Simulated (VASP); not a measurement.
ScF3:

```
Sc F
1.0
     4.01245    0.00000    0.00000
     0.00000    4.01245    0.00000
     0.00000    0.00000    4.01245
Sc F
1 3
Direct
  0.00000 0.00000 0.00000
  0.00000 0.00000 0.50000
  0.00000 0.50000 0.00000
  0.50000 0.00000 0.00000
```

Program: VASP 6.6.1. Alike in all runs: level PBE; no spin polarisation; cell as given; k mesh 7 × 7 × 7. Hardware: 1 thread of Intel(R) Xeon(R) 6975P-C (Granite Rapids), with other jobs on the host.

Order these runs on this cell by their wall time, lowest first.
A. task single point; potentials or basis VASP PAW PBE potentials, release 64 (Sc_sv, F); cutoff (eV) 520; smearing gaussian 0.029 eV; further INCAR settings ALGO = Normal; EDIFF = 1e-06
B. task band structure; potentials or basis VASP PAW PBE potentials, release 54 (Sc_sv, F); cutoff (eV) 500; smearing fermi-dirac 0.05 eV; further INCAR settings ALGO = Normal; EDIFF = 1e-07
C. task band structure; potentials or basis VASP PAW PBE potentials, release 64 (Sc_sv, F_h); cutoff (eV) 900; smearing fermi-dirac 0.05 eV; further INCAR settings ALGO = Fast; EDIFF = 1e-06

A (14 s), B (45 s), C (250 s).
